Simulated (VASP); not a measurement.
Runs of VASP 6.6.1 on HfSeS. The structure is trigonal, space group P3m1 (No. 156). Conventional cell: a = 3.711 Å, b = 3.711 Å, c = 6.879 Å, α = 90.00°, β = 90.00°, γ = 120.00°. Hf (site symmetry 3m) is surrounded by 3 S at 2.55 Å and 3 Se at 2.69 Å. Se (site symmetry 3m) has 3 Hf at 2.69 Å as nearest neighbours. Around S (site symmetry 3m) lie 3 Hf at 2.55 Å. The cell comes from a database or a generator and needn't be the stable form of this composition.

```tsv
task	cell	k mesh	cutoff (eV)	gap on the mesh (eV)	pressure (GPa)	relaxed volume (Å³/atom)	largest force (eV/Å)
single point	P3m1, 27.35 Å³/atom	9 × 9 × 6	520	0.80	-0.3	-	0.06
relaxation of cell and atoms	relaxed	9 × 9 × 4	600	0.80	0.0	(a)	-
single point	P3m1, 27.35 Å³/atom	9 × 9 × 4	520	0.80	-0.3	-	0.06
single point	P3m1, 20.84 Å³/atom	12 × 12 × 6	520	(b)	7.6	-	0.06
relaxation of cell and atoms	relaxed	9 × 9 × 6	600	0.79	0.0	27.11	-
```

Alike in all rows: level PBE; potentials or basis VASP PAW PBE potentials, release 64 (Hf_pv, Se, S); no spin polarisation; smearing gaussian 0.02 eV.

Fill in the values left out.

(a) 27.49; (b) 0.12.

Caveats: spin-orbit coupling is left out, which moves the levels of the heavy elements; an odd mesh through Γ misses points on the zone boundary, where band edges often lie (some runs); this functional lacks dispersion, which binds the layers, so the pressure and a relaxed spacing across them are unreliable (some runs).

A k mesh can miss the band edges, and the runs leave out spin-orbit coupling on Hf, Se.

Wall-clock times with 3 atoms in the input: PBE single point (3 runs), 29 to 48 s each; PBE cell relaxation (2 runs), 8.5 to 11 min each. They ran on one MPI rank of Intel Xeon 6975P-C (Granite Rapids). Launch command: `mpirun -np 1 vasp_std > vasp.out`. Each time covers all that its run computed. The hosts were shared with other jobs.
